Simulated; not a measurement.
Input and command of a calculation (plane waves; scalar-relativistic PAW potentials unless the input names others):

```yaml
crystal:
  lattice:
    - [0.0, 2.479849819, 2.479849819]
    - [2.479849819, 0.0, 2.479849819]
    - [2.479849819, 2.479849819, 0.0]
  atoms:
    - { symbol: Ag, position: [0.0, 0.0, 0.0] }
    - { symbol: F, position: [0.5, 0.5, 0.5] }
basis:
  ecutwfc: 420
kpoints:
  mp_grid: { grid: [14, 14, 14] }
hamiltonian:
  xc: pbe
  dispersion: d3bj
  pseudopotentials: { kind: nc }
scf:
  occupations: { method: gaussian, width: 0.1 }
  max_iter: 75
output:
  forces: true
  eigenvalues: true
  stress: true
magnetization:
  spin_polarized: true
  spin_orbit: true
```

```bash
dft run input.yaml --threads 1 --pin off --max-ram 2560MiB --backend cpu --events-out ev --progress --plain --runs-dir out
```

Problem. What will the program do with this input?

Solution. The program refuses it, because of spin-orbit coupling on scalar files and without noncollinear: true (magnetization: not typed → {"spin_polarized": true, "spin_orbit": true}; hamiltonian.pseudopotentials: not typed → {"kind": "nc"}). Without those keys it is accepted.

Abridged log:
```
Error: 2 input errors — fix all and re-run
  1. inconsistent input (magnetization.spin_orbit, magnetization.noncollinear): true requires noncollinear: true — spin–orbit coupling acts on 2-spinor wavefunctions; set both flags
  2. inconsistent input (magnetization.spin_orbit, hamiltonian.pseudopotentials.kind): true requires a fully-relativistic hamiltonian.pseudopotentials.kind (nc_fr or paw_fr), or kind: all_electron without datasets and paw, which then solves Dirac's equation on LAPW. paw_fr resolves this project's PAW files (source: dft) by j as it reads them
```